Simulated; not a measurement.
Below is a relaxed structure of CdS₂. The cell was found from a structure generator's guess, not taken from experiment.

Level of theory: DFT PBE, scalar-relativistic, plane waves, PAW. Cutoff 420 eV, Γ-centred mesh, Gaussian smearing, no spin polarisation.

```cif
data_structure
_symmetry_space_group_name_H-M 'P 1'
_symmetry_Int_Tables_number 1
_cell_length_a 5.0167
_cell_length_b 5.0167
_cell_length_c 5.0167
_cell_angle_alpha 86.027
_cell_angle_beta 86.027
_cell_angle_gamma 86.027
_cell_volume 125.38
loop_
_atom_site_label
_atom_site_type_symbol
_atom_site_fract_x
_atom_site_fract_y
_atom_site_fract_z
_atom_site_occupancy
Cd1 Cd 0.85494 0.85494 0.85494 1
Cd2 Cd 0.14506 0.14506 0.14506 1
S1 S 0.50000 0.50000 0.00000 1
S2 S 0.00000 0.50000 0.50000 1
S3 S 0.50000 0.00000 0.50000 1
S4 S 0.50000 0.50000 0.50000 1
```

The zero of energy is the elements' standard structures at the same level; no fitted shifts are applied.

(1) What space group does it have?

(2) What is its formation energy per atom?

(3) Is it a metal?

Answers

(1) R-3m (No. 166). Conventional cell: a = 6.844 Å, c = 9.272 Å. Cd has 3 S at 2.64 Å, 1 Cd at 2.69 Å and 1 S at 3.29 Å; S on a site of symmetry 2/m is surrounded by 2 S at 2.51 Å and 2 Cd at 2.64 Å; S on a site of symmetry -3m is surrounded by 6 S at 2.51 Å.

(2) +0.18 eV/atom. The separate elements lie lower, so it is unstable against them.

(3) Yes, bands cross the Fermi level on the 6×6×6 mesh.

The last run used a 6×6×6 mesh for its 6-atom cell and Gaussian smearing of 0.10 eV. The reference form of S is held partly by dispersion forces, which this level lacks. Symmetry constrained the relaxation, so the result can be a saddle point. Another cell of CdS2 relaxed alike, in Pa-3 (a Materials Project cell), lies 0.52 eV/atom lower, so this cell isn't the stable form at this level.

Wall-clock times, where recorded: PBE single point (6 atoms), 4.7 s; PBE cell relaxation (3 runs, 6 to 12 atoms), 50 s to 2.1 min each. They ran on one thread of Intel Xeon at 2.7 GHz. Launch command: `dft run input.yaml --threads 1 --pin off --max-ram 2560MiB --backend cpu --events-out ev --progress --plain --runs-dir out`. This isn't a like-for-like benchmark. The hosts were shared, so the times are rough. The program was a development build.
